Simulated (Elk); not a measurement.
Something may be wrong with this Elk 11.2.3 (patched build) calculation of Nd.

elk.in

```
tasks
  0

xctype
  100 497 498

rgkmax
  8.0

gmaxvr
  14.0

lmaxapw
  9

lmaxo
  8

nrmtscf
  1.5

lorbcnd
  .true.

nempty
  12

epsengy
  1e-05

maxscl
  80

stype
  3

swidth
  0.000367493

tforce
  .true.

spinpol
  .true.

reducebf
  0.5

spinorb
  .true.

cmagz
  .true.

metagga
  .true.

dft+u
  1 1
  1 3 0.293995 0.025725

ftmtype
  1

tm3fix
  1
  1 1 3
  4 0 4 3
  -0.07

sppath
  './'

avec
  0.04047226441 4.90987318892 4.91596944540
  5.03964635108 0.05734940843 4.89909230138
  5.03869770856 4.89204740239 0.05829616122

atoms
  1
  'Nd.in'
  1
  -0.0006980000 -0.0050940000 0.0045420000   0.000 0.000 1.860

ngridk
  1 1 1
```

Contents of Nd.in:

```
 'Nd'                                       : spsymb
 'neodymium'                                : spname
  -60.0000                                  : spzn
   262933.4353                              : spmass
  0.258199E-06    2.8000    54.5659    700    : rminsp, rmt, rmaxsp, nrmt
  20                                        : nstsp
   1   0   1   2.00000  T                   : nsp, lsp, ksp, occsp, spcore
   2   0   1   2.00000  T
   2   1   1   2.00000  T
   2   1   2   4.00000  T
   3   0   1   2.00000  T
   3   1   1   2.00000  T
   3   1   2   4.00000  T
   3   2   2   4.00000  T
   3   2   3   6.00000  T
   4   0   1   2.00000  T
   4   1   1   2.00000  T
   4   1   2   4.00000  T
   4   2   2   4.00000  T
   4   2   3   6.00000  T
   4   3   3   3.00000  F
   4   3   4   1.00000  F
   5   0   1   2.00000  F
   5   1   1   2.00000  F
   5   1   2   4.00000  F
   6   0   1   2.00000  F
   1                                        : apword
    0.1500   0  F                           : apwe0, apwdm, apwve
   0                                        : nlx
   7                                        : nlorb
   0   2                                    : lorbl, lorbord
    0.1500   0  F                           : lorbe0, lorbdm, lorbve
    0.1500   1  F
   1   2                                    : lorbl, lorbord
    0.1500   0  F                           : lorbe0, lorbdm, lorbve
    0.1500   1  F
   2   2                                    : lorbl, lorbord
    0.1500   0  F                           : lorbe0, lorbdm, lorbve
    0.1500   1  F
   3   2                                    : lorbl, lorbord
    0.1500   0  F                           : lorbe0, lorbdm, lorbve
    0.1500   1  F
   3   2                                    : lorbl, lorbord
    0.1500   0  F                           : lorbe0, lorbdm, lorbve
   -0.0620   0  T
   0   2                                    : lorbl, lorbord
    0.1500   0  F                           : lorbe0, lorbdm, lorbve
   -1.4878   0  T
   1   2                                    : lorbl, lorbord
    0.1500   0  F                           : lorbe0, lorbdm, lorbve
   -0.7795   0  T
```

Potentials or basis: APW+lo with conduction local orbitals.

Run with:

```console
$ OMP_NUM_THREADS=4 elk
```

INFO.OUT:

```text
┌─────────────────────────┐
│ Elk code version 11.2.3 │
└─────────────────────────┘

All units are atomic (Hartree, Bohr, etc.)

┌─────────────────────────────────────────────────┐
│ Ground-state run starting from atomic densities │
└─────────────────────────────────────────────────┘

Lattice vectors :
  0.4047226441E-01   4.909873189       4.915969445
   5.039646351      0.5734940843E-01   4.899092301
   5.038697709       4.892047402      0.5829616122E-01

Reciprocal lattice vectors :
 -0.6311252430      0.6423976924      0.6417121187
  0.6258493793     -0.6523129031      0.6463514730
  0.6260881316      0.6472757925     -0.6516275782

Unit cell volume      :    238.5668022
Brillouin zone volume :    1.039751597

Muffin-tin inner radius fraction :   0.1000000000E-01

Nuclei treated as point charges

[... 263 lines left out ...]
Absolute change in total energy (target)   :   0.1462179952E-01 (  0.1000000000E-05)

┌──────────────────┐
│ Loop number : 80 │
└──────────────────┘

Reached self-consistent loops maximum

Energies :
 Fermi                       :     0.28628547169421
 sum of occupied eigenvalues :     -5931.4438491684
 electron kinetic            :      10398.592223936
 core electron kinetic       :      10288.894629669
 Coulomb                     :     -19805.599297976
 Coulomb potential           :     -16038.880817551
 nuclear-nuclear             :     -838.20704111556
 electron-nuclear            :     -21910.815455042
 Madelung                    :     -11786.158889201
 xc potential                :     -290.90832316642
 xc effective B-field        :    -0.24728142363451
 external B-field            :      0.0000000000000
 exchange                    :     -221.36427455282
 correlation                 :     -3.3833036662359
 DFT+U                       :     0.50755818554746
[... 24 lines left out ...]
Moments :
 interstitial                :   0.2296974047
 muffin-tins
  species : 1 (Nd)
   atom 1                    :    3.719627004
 total in muffin-tins        :    3.719627004
 total moment                :    3.949324408

┌──────────────────────────────┐
│ Self-consistent loop stopped │
└──────────────────────────────┘

Wrote STATE.OUT

Warning : forces can be off the total's slope at a low rgkmax or by a GGA

Forces :
 species :    1 (Nd)
  atom :    1
   Hellmann-Feynman          :     0.00000000    0.00000000    0.00000000
   IBS                       :     0.00000000    0.00000000    0.00000000
   total force               :     0.00000000    0.00000000    0.00000000
   total magnitude           :     0.00000000
```

On the terminal:

```text
┌─────────────────────────────────┐
│ Elk code version 11.2.3 started │
└─────────────────────────────────┘

Info(readinput): parameters set by metagga option
 lmaxi : 2
 gmaxvr :    16.00000000
 nrmtscf :    3.000000000
 msmgmt : 4
 epspot :    1000000.000
 epsengy :   0.1000000000E-05
 rminall :   0.1000000000E-04

┌──────────────────┐
│ Current task : 0 │
└──────────────────┘

Info(findsymcrys): atomic basis shift (lattice) :
  0.6980000000E-03  0.5094000000E-02  0.9954580000
See GEOMETRY.OUT for new atomic positions

Warning(gndstate): the potential of a meta-GGA goes by an approximate kinetic energy density
 and is not its energy's own derivative; forces lack the difference

Warning(gndstate): failed to reach self-consistency after 80 loops

┌──────────────────┐
│ Elk code stopped │
└──────────────────┘
```

Problem. How did it end, and where is the flaw?

Solution. The calculation stopped without meeting its thresholds. The input holds a flaw that was put in on purpose: one k point.

Run time: the r2SCAN+U single point with spin-orbit coupling behind this lasted 2 min of wall time on 4 threads of Intel Xeon Platinum 8488C (Sapphire Rapids). The host was shared with other jobs, which can slow a run.
